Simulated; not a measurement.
What moves the pressure of Au?

```
CELL_PARAMETERS angstrom
0.00000 2.04550 2.04550
2.04550 0.00000 2.04550
2.04550 2.04550 0.00000
ATOMIC_POSITIONS crystal
Au 0.00000 0.00000 0.00000
```

The geometry is COD entry 9013036, unchecked; take it as a test cell. It was measured hot, at 574 K.

Theory: DFT, PBE, all-electron LAPW, scalar-relativistic.

Settings: a Γ-centred 14×14×14 k mesh, Fermi–Dirac smearing of 0.08 eV, basis error target 0.25 meV/atom, no spin polarisation.

Spin–orbit coupling is off unless a change turns it on.

In this reference run the pressure is 7.8 GPa (positive in compression). Each change below is made alone, on the same k mesh, with fractional coordinates held unless an atom is moved; x, y and z are the Cartesian axes.

**Question.** Order the changes by the shift of the pressure, most negative first.
A. functional pbesol
B. z strained by +4 % at fixed volume
C. functional r2scan
D. volume scaled by 0.98
E. functional lda
F. spin-orbit coupling on

**Answer.** E (-13.5 GPa), A (-8.9 GPa), C (-3.8 GPa), F (-1.4 GPa), B (+0.1 GPa), D (+4.0 GPa).

Cost: 7 timed runs behind this needed 13 s to 3.6 min of wall time each (median 18 s), on one thread of Arm Neoverse V1 or Arm Neoverse V2 (where recorded). Some hosts were shared with other jobs. The program was a development build.
